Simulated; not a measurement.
**ZrPbO₃ under pressure**

Method: DFT PBEsol, scalar-relativistic, plane waves, PAW. (420 eV cutoff, 6×6×6 k-mesh, Gaussian smearing of 0.02 eV, no spin polarisation)

Starting point, cell and atoms relaxed:

```
Zr Pb O
1.0
     4.11529    0.00000    0.00000
     0.00000    2.93078    2.99786
     0.00000   -2.93078    2.99786
Zr Pb O
1 1 3
Direct
  0.50000 0.50768 0.50768
  0.00000 0.95015 0.95015
  0.50000 0.02935 0.56192
  0.50000 0.56192 0.02935
  0.00000 0.55790 0.55790
```

Cell and atoms are relaxed at each pressure within the symmetry of the start, at zero temperature, so transitions that lower the symmetry aren't seen. The k-mesh given is that at zero pressure and may differ at others. a, b and c are the lengths of the cell vectors above. Gaps are Kohn–Sham gaps over the whole zone.

Spin-orbit coupling is left out, which matters for the bands and energies of heavy elements.

| P (GPa) | V (Å³/atom) | V/V0 | a (Å) | b (Å) | c (Å) |
| --- | --- | --- | --- | --- | --- |
| -3 | 14.82 | 1.025 | 4.145 | 4.229 | 4.229 |
| 0 | 14.46 | 1.000 | 4.115 | 4.192 | 4.192 |
| 3 | 14.15 | 0.978 | 4.088 | 4.161 | 4.161 |
| 8 | 13.71 | 0.948 | 4.047 | 4.116 | 4.116 |
| 15 | 13.20 | 0.912 | 3.992 | 4.065 | 4.065 |
| 30 | 12.30 | 0.850 | 3.883 | 3.980 | 3.980 |
| 60 | 10.88 | 0.752 | 3.673 | 3.857 | 3.857 |

What bulk modulus and pressure derivative fit these points?

A third-order Birch–Murnaghan fit gives B0 = 145 GPa and B0' = 2.9.

Which cell vector or vectors give way most up to 60 GPa?

a: the changes are a -10.7 %, b -8.0 %, c -8.0 %.

What does pressure do to the gap?

The gaps are 2.61 eV at -3 GPa, 2.59 eV at 0 GPa, 2.57 eV at 3 GPa, 2.55 eV at 8 GPa, 2.51 eV at 15 GPa, 2.40 eV at 30 GPa, 2.10 eV at 60 GPa.

Cost: 7 runs of about 16 core-minutes in all, on Arm Neoverse V1 (shared hosts).